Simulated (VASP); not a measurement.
Crystal: CaGaSi.

```xyz
3
Lattice="4.1079 0.0000 0.0000 -2.0540 3.5576 0.0000 0.0000 0.0000 4.4085" Properties=species:S:1:pos:R:3 pbc="T T T"
Ga    0.0000    0.0000    2.2042
Ca    2.0540    1.1859    0.0000
Si    0.0000    2.3717    2.2042
```

The cell comes from a database or a generator and needn't be the stable form of this composition.

```yaml
Program: VASP 6.6.1
Task: single point
Functional: PBE
Potentials_or_basis: VASP PAW PBE potentials, release 64 (Ga_d, Ca_sv, Si)
Cutoff: 520 eV
k_mesh: 8 × 8 × 6
Occupations: fermi-dirac, width 0.05 eV
Spin: no spin polarisation
```

On this cell: pressure 1.2 GPa; largest force under 0.003 eV/Å; band gap on the k mesh none (metal or under the smearing width).

The same run follows on a disturbed copy (atoms moved at random, drawn with an rms of 0.05 Å):

```
CELL_PARAMETERS angstrom
4.10792 0.00000 0.00000
-2.05396 3.55756 0.00000
0.00000 0.00000 4.40848
ATOMIC_POSITIONS crystal
Ga 0.00077 0.01211 0.50304
Ca 0.66096 0.34108 0.00062
Si 0.34234 0.67597 0.51099
```

**Question.** What changes?

**Answer.** The energy (extrapolated to zero smearing) moves by +4.2 meV/atom; pressure 1.3 GPa; largest force 0.483 eV/Å; band gap on the k mesh none (metal or under the smearing width).

Forces in eV/Å, atoms in the order of the input:
```
Ga   0.367 -0.107 -0.062
Ca   0.106  0.029  0.117
Si  -0.473  0.079 -0.055
```

Stress tensor (GPa, compression positive):
```
 1.78  0.89  0.01
 0.89  2.09  0.01
 0.01  0.01 -0.06
```

Run times: of two timed runs behind this (PBE single point; inputs of 3 atoms), the shorter needed 65 s of wall time and the longer 3.9 min, on one MPI rank of Intel Xeon Platinum 8488C (Sapphire Rapids). Launch command: `mpirun -np 1 vasp_std > vasp.out`. The hosts were shared with other jobs.
